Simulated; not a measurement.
## FePSe3, a database entry at a rescaled volume

```
CELL_PARAMETERS angstrom
6.25814 0.00000 0.00000
-3.12907 5.41971 0.00000
-3.12907 1.80657 6.59277
ATOMIC_POSITIONS crystal
P 0.55690 0.44310 0.67070
Fe 0.83130 0.16870 0.49390
Fe 0.16580 0.83420 0.49740
Se 0.56970 0.05820 0.74380
Se 0.94180 0.76770 0.74380
Se 0.23230 0.43030 0.74380
P 0.44370 0.55630 0.33110
Se 0.41150 0.91700 0.24000
Se 0.08300 0.25450 0.24000
Se 0.74550 0.58850 0.24000
```

Level: PBE, no spin polarisation; 420 eV; 6×6×6 Γ-centred mesh; fermi-dirac occupations (width 0.1 eV); the program, fixed geometry.

Question: Is it stable against the elements?

Answer: 0.04 eV an atom against the elements' usual phases (free molecules for gases, crystals otherwise, with no correction for O₂ or N₂), too near zero to call. Relaxing would lower it.

Question: Where is the largest force?

Answer: The largest is on Se10 (and as large on other atoms): 1.94 eV/Å, components (1.74, -0.07, 0.84). It makes 138° with the line to a nearest neighbour, P7 at 2.16 Å, pointing away from it.

Question: What does the stress say?

Answer: The pressure is -3.9 GPa (compression positive), so with the atoms held at these fractions the cell would first shrink; the forces are large, so a full relaxation may end otherwise. The principal stresses -7.2, -2.3, -2.3 GPa differ, so its shape would change too.

Question: Is there a gap?

Answer: Counting bands on this mesh leaves a gap of 0.16 eV, but it is narrow, so a finer mesh and a narrower smearing would have to settle it.

Origin: a database entry at a rescaled volume. Caveats: no spin polarisation, so a magnetic state may lie lower; atoms or cell far from equilibrium; the gap is not wide against the smearing.

Cost: the run behind this (10 atoms in its input) needed 1.7 min of wall time on one thread (processor not recorded). The program was a development build.
